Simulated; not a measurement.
Crystal: Ti2O.

```xyz
3
Lattice="2.9194 0.0000 0.0000 -1.4597 2.5283 0.0000 0.0000 0.0000 4.7130" Properties=species:S:1:pos:R:3 pbc="T T T"
Ti    0.0000    1.6855    3.3993
Ti    1.4597    0.8428    1.3137
O     0.0000    0.0000    0.0000
```

| Item | Value |
| --- | --- |
| Program | unnamed code |
| Task | relaxation of cell and atoms |
| Functional | revPBE |
| Dispersion | D4 |
| Potentials or basis | built-in PAW |
| Cutoff | 420 eV (not typed: the program's choice for these potentials) |
| k mesh | 10 × 10 × 6 |
| Occupations | fermi-dirac, width 0.05 eV |
| Spin | no spin polarisation |

At the start: volume 11.60 Å³/atom.

Problem. Where does the relaxation end?

Solution. It ends after 8 steps and the volume is 12.16 Å³/atom (+4.9 %); space group P-3m1 (No. 164, to 0.05 Å).

The path:
```
step  energy change (eV)  largest force (eV/Å)  volume (Å³)
   1              0.0000                1.0569        34.79
   2             -0.0673                0.3644        37.27
   3             -0.0940                0.0372        36.63
   4             -0.0950                0.0168        36.43
   5             -0.0950                0.0014        36.45
   6             -0.0992                0.0019        36.45
   7             -0.0992                0.0003        36.48
   8             -0.0993                0.0003        36.48
```

Final structure:
```yaml
crystal:
  lattice:
    - [2.96325, 0.00000, 0.00000]
    - [-1.48163, 2.56625, 0.00000]
    - [0.00000, 0.00000, 4.79740]
  atoms:
    - { symbol: Ti, position: [0.33333, 0.66667, 0.73219] }
    - { symbol: Ti, position: [0.66667, 0.33333, 0.26781] }
    - { symbol: O, position: [0.00000, 0.00000, 0.00000] }
```

Caveat: the plane-wave basis is chosen anew once the cell has moved, so the energies of steps on either side of that aren't comparable; the pressure holds a Pulay correction of +0.3 GPa for the finite cutoff; pairwise dispersion overbinds metals, which lowers pressure and volume; the PAW data sets come from PBE, with cores solved anew for the run's functional, which leaves a small shift of forces and pressure.

Cost: the revPBE+D4 cell relaxation behind this (3 atoms in its input) took 29 s on 2 threads of Intel Xeon at 2.5 GHz (Skylake/Cascade Lake), with a peak memory of 0.39 GiB. Launch command: `dft run input.yaml --threads 2 --pin off --max-ram 5632MiB --backend cpu --events-out ev --progress --plain --runs-dir out`. The host was shared with other jobs. The program was a development build.
